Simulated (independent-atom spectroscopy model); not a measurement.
Simulated without chemical shifts from Dirac-Slater cross sections, dipole angular factors and TPP-2M paths; analyser transmission is flat. The TPP-2M gap parameter is set to 0, which shortens the paths if the solid is an insulator. Listed are full shells bound by more than 14 eV, with kinetic energy above 150 eV and area above 1 % of the strongest (a doublet is listed only if both partners pass the cuts on binding and kinetic energy, and then whole if its stronger partner passes 1 %); Auger lines and the 2s levels of N, O and F are left out, and shallow levels are bands in real solids. Conditions: photon energy 1253.6 eV, 54.7° between source and analyser; density 6.857 g/cm³.

Question: Every element of the compound shows at least one peak. Which elements are present, and in what ratio?

```tsv
binding energy (eV)	relative intensity
17.0	3.3
19.8	1.6
37.8	1.7
109.0	50.5
188.0	2.4
206.5	18.3
223.2	8.6
291.0	7.0
401.6	15.0
883.8	100.0
902.4	66.5
```

In this model the signal per atom, relative to the largest, is 1.00 for the peak at 883.8, 0.0365 for the peak at 188.0, 0.113 for the peak at 401.6.

Answer: Ce₃B₂N₄. Assignments: 17.0 Ce 5p3/2, 19.8 Ce 5p1/2, 37.8 Ce 5s, 109.0 Ce 4d, 188.0 B 1s, 206.5 Ce 4p3/2, 223.2 Ce 4p1/2, 291.0 Ce 4s, 401.6 N 1s, 883.8 Ce 3d5/2, 902.4 Ce 3d3/2. Intensity over signal per atom gives Ce 100.0/1.00 ≈ 100, B 2.4/0.0365 ≈ 67, N 15.0/0.113 ≈ 130, in the ratio 3 : 2 : 4.
